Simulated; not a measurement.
Method: DFT PBE, scalar-relativistic, plane waves, PAW. Cutoff 420 eV, Γ-centred meshes of about 0.25 Å⁻¹ or finer for metals and 0.3 Å⁻¹ for insulators (2π included), Gaussian smearing. No spin polarisation. Cell and atoms relax within the symmetry of the start, first on a coarse mesh.

One candidate of a structure search for KBrF4 was built on the sites of a database cell of MnSO4 (Cmcm), with a guessed size:

```yaml
crystal:
  lattice:
    - [3.08409, -4.71132, 0.00000]
    - [3.08409, 4.71132, 0.00000]
    - [0.00000, 0.00000, 8.01968]
  atoms:
    - { symbol: K, position: [0.00000, 0.00000, 0.00000] }
    - { symbol: K, position: [0.00000, 0.00000, 0.50000] }
    - { symbol: Br, position: [0.65000, 0.35000, 0.25000] }
    - { symbol: Br, position: [0.35000, 0.65000, 0.75000] }
    - { symbol: F, position: [0.75000, 0.25000, 0.05800] }
    - { symbol: F, position: [0.25000, 0.75000, 0.55800] }
    - { symbol: F, position: [0.25000, 0.75000, 0.94200] }
    - { symbol: F, position: [0.75000, 0.25000, 0.44200] }
    - { symbol: F, position: [0.78100, 0.71900, 0.25000] }
    - { symbol: F, position: [0.21900, 0.28100, 0.75000] }
    - { symbol: F, position: [0.71900, 0.78100, 0.75000] }
    - { symbol: F, position: [0.28100, 0.21900, 0.25000] }
```

Question: Where does the relaxation end?

Answer: It goes from Cmcm at 19.4 Å³/atom to Cmcm at 21.0 Å³/atom. Conventional cell: a = 6.539 Å, b = 7.912 Å, c = 9.745 Å. K is surrounded by 2 F at 2.72 Å and 4 F at 2.98 Å; Br has 4 F at 1.93 Å; around F on its first site lie 1 Br at 1.93 Å, 1 K at 2.72 Å and 3 F at 2.73–2.75 Å; F on its second site has 1 Br at 1.93 Å, 3 F at 2.68–2.73 Å and 2 K at 2.98 Å.

```cif
data_structure
_symmetry_space_group_name_H-M 'Cmcm'
_symmetry_Int_Tables_number 63
_cell_length_a 6.5385
_cell_length_b 7.9116
_cell_length_c 9.7446
_cell_angle_alpha 90.000
_cell_angle_beta 90.000
_cell_angle_gamma 90.000
_cell_volume 504.09
loop_
_atom_site_label
_atom_site_type_symbol
_atom_site_symmetry_multiplicity
_atom_site_Wyckoff_symbol
_atom_site_fract_x
_atom_site_fract_y
_atom_site_fract_z
_atom_site_occupancy
K1 K 4 a 0.00000 0.00000 0.00000 1
Br1 Br 4 c 0.50000 0.85429 0.25000 1
F1 F 8 f 0.50000 0.83828 0.05232 1
F2 F 8 g 0.79500 0.86378 0.25000 1
```

Question: Compare it with the best structure found for KBrF4 at this level.

Answer: It lies 58 meV/atom above the lowest cell, into which a cell as deposited in COD also relaxes. Space group I4/mcm (No. 140), tetragonal, a = 6.353 Å, c = 11.322 Å. Around K lie 8 F at 2.82 Å; Br is surrounded by 4 F at 1.94 Å; F has 1 Br at 1.94 Å, 2 F at 2.74 Å and 2 K at 2.82 Å. Counting F atoms around Br and K (those within 1.25 times the shortest such distance or 1.15 times the sum of covalent radii; a plus sign parts nearer from farther groups), the guess's end has K 2+4, Br 4 and the lowest cell has K 8, Br 4. The lowest cell has 19.0 Å³/atom and a gap of 3.22 eV on its mesh, against a gap of 3.37 eV for the guess's end. A kick test shows the guess's end to be a saddle point or a shallow minimum.

Kohn–Sham gaps at this level usually fall short of measured ones. Forms with larger cells weren't tried and may lie lower. Some types were kept out of the candidates beforehand, so the set may lack a known form.

Run times: 5 of the runs behind this (PBE cell relaxation; inputs of 12 atoms) needed 2.2 to 9.8 min of wall time each (median 2.3 min), on one thread of Arm Neoverse V1. Launch command: `dft run input.yaml --threads 1 --pin off --max-ram 2560MiB --backend cpu --events-out ev --progress --plain --runs-dir out`. The hosts were shared, so the times are rough. The program was a development build.
